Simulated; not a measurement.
CuO:

```xyz
6
Lattice="4.1609 0.0000 0.0000 0.0000 4.1609 0.0000 0.0000 0.0000 3.8876" Properties=species:S:1:pos:R:3 pbc="T T T"
Cu    2.0805    0.0000    1.9438
Cu    0.0000    2.0805    1.9438
Cu    0.0000    0.0000    0.0000
O     0.0000    0.0000    1.9438
O     2.0805    0.0000    0.0000
O     0.0000    2.0805    0.0000
```

Measurements of this composition are mostly on another form, of space group No. 15.

Base run:

* Program: an electronic-structure code
* Functional: PBEsol
* Potentials or basis: built-in PAW
* Cutoff: 420 eV
* Density cutoff: 1680 eV
* k mesh: 7 × 7 × 7
* Occupations: fermi-dirac, width 0.05 eV
* Spin: no spin polarisation
* Hubbard terms: Cu d U = 4.5 eV

Its results: band gap on the k mesh none (metal or under the smearing width); pressure -3.0 GPa.

Question: After a change of settings the same cell gave: band gap on the k mesh none (metal or under the smearing width); pressure -2.4 GPa. Which change was it?
A. k mesh from 7 × 7 × 7 to 6 × 6 × 6; hubbard terms from Cu d U = 4.5 eV to none; hubbard projectors from ortho-atomic (the default) to none
B. hubbard terms from Cu d U = 4.5 eV to none; hubbard projectors from ortho-atomic (the default) to none
C. hubbard terms from Cu d U = 4.5 eV to Cu d U = 5.3 eV
D. functional from PBEsol to BLYP; hubbard terms from Cu d U = 4.5 eV to none; hubbard projectors from ortho-atomic (the default) to none

Answer: C.

Caveats: an odd number of electrons without spin polarisation forces a metal; a magnetic or distorted state may lie lower; the run has no spin polarisation; U without spin polarisation on a metal has little footing; the PAW data sets come from PBE, with cores solved anew for the run's functional, which leaves a small shift of forces and pressure.

Not every run made on this cell is shown here.

Time and hardware: 7 timed runs behind this (inputs of 6 atoms) needed 7.9 to 18 s of wall time each (median 14 s), on 2 threads of various Arm Neoverse and Intel Xeon processors. Launch command: `dft run input.yaml --threads 2 --pin off --max-ram 5632MiB --backend cpu --events-out ev --progress --plain --runs-dir out`. The hosts were shared, so the times are rough. The program was a development build.
